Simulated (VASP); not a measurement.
Wanted: the native input for a VASP 6.6.1 run.

| Property | Result |
| --- | --- |
| Task | electric field gradients |
| Functional | PBE |
| Potentials or basis | VASP PAW PBE potentials, release 64 (Nb_sv, Rh_pv) |
| Cutoff | 520 eV |
| k mesh | 14 × 14 × 11 |
| Occupations | fermi-dirac, width 0.05 eV |
| Spin | no spin polarisation |
| Dipole correction | no |
| Further INCAR settings | ALGO = Fast; EDIFF = 1e-08; NBANDS = 21 |

The structure of NbRh lies in POSCAR:

```
NbRh
1.0
    2.7868102803      0.0000000000      0.0000000000
    0.0000000000      2.7868102803      0.0000000000
    0.0000000000      0.0000000000      3.9613600000
Nb Rh
1 1
Direct
    0.0000000000      0.0000000000      0.0000000000
    0.5000000000      0.5000000000      0.5000000000
```

The cell isn't the ideal one: z stretched by +4 % at fixed volume, PAW files.

The input as run:

INCAR

```
ALGO = Fast
EDIFF = 1E-8
ENCUT = 520
GGA = PE
ISIF = 2
ISMEAR = -1
LASPH = T
LCHARG = F
LEFG = T
LREAL = F
LWAVE = F
NBANDS = 21
NELM = 100
PREC = Accurate
SIGMA = 0.05
```

KPOINTS

```
k-points
0
Gamma
  14 14 11
```

Potentials or basis: VASP PAW PBE potentials, release 64 (Nb_sv, Rh_pv).

Run with:

```bash
$ cat potpaw_PBE.64/Nb_sv/POTCAR potpaw_PBE.64/Rh_pv/POTCAR > POTCAR
$ mpirun -np 1 vasp_std > vasp.out
```

Results of the run:

```json
{
  "Pressure": "6.9 GPa",
  "Band gap on the k mesh": "none (metal or under the smearing width)"
}
```

Run time: 2.5 min on 1 thread of Intel(R) Xeon(R) Platinum 8488C (Sapphire Rapids), on a shared host, peak memory 0.25 GiB.
